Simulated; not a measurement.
HgS: single point with PBE

HgS:

```
Hg S
1.0
     0.00000    2.92585    2.92585
     2.92585    0.00000    2.92585
     2.92585    2.92585    0.00000
Hg S
1 1
Cartesian
  0.0000 0.0000 0.0000
  4.3888 4.3888 4.3888
```

Measurements of this composition are mostly on another form, of space group No. 152.

```yaml
Program: an electronic-structure code
Task: single point
Functional: PBE
Potentials_or_basis: all-electron LAPW, scalar-relativistic
Cutoff: 249 eV (chosen from the basis error)
Basis_error_allowed: 0.001 eV/atom
k_mesh: 8 × 8 × 8
Occupations: gaussian, width 0.025 eV
Spin: no spin polarisation
```

The pressure is 4.3 GPa. The band gap on the k mesh is none (metal or under the smearing width).

Levels at points of the mesh, in eV from the Fermi level:
| k point | band 26 | band 27 | band 28 | band 29 | band 30 | band 31 | band 32 | band 33 |
| --- | --- | --- | --- | --- | --- | --- | --- | --- |
| (0.00, 0.00, 0.00) | -6.20 | -0.45 | -0.01 | -0.01 | -0.01 | 5.99 | 5.99 | 5.99 |
| (0.00, 0.00, -0.50) | -5.79 | -5.52 | -0.99 | -0.99 | 1.60 | 6.74 | 6.74 | 6.92 |
| (0.00, -0.50, -0.50) | -5.76 | -4.87 | -2.34 | -2.34 | 3.23 | 3.42 | 8.50 | 10.24 |

Wall time 17 s on 1 thread of Arm Neoverse V1 (shared host), peak memory 0.29 GiB.

The run has no spin-orbit coupling, so splittings on Hg are missing.
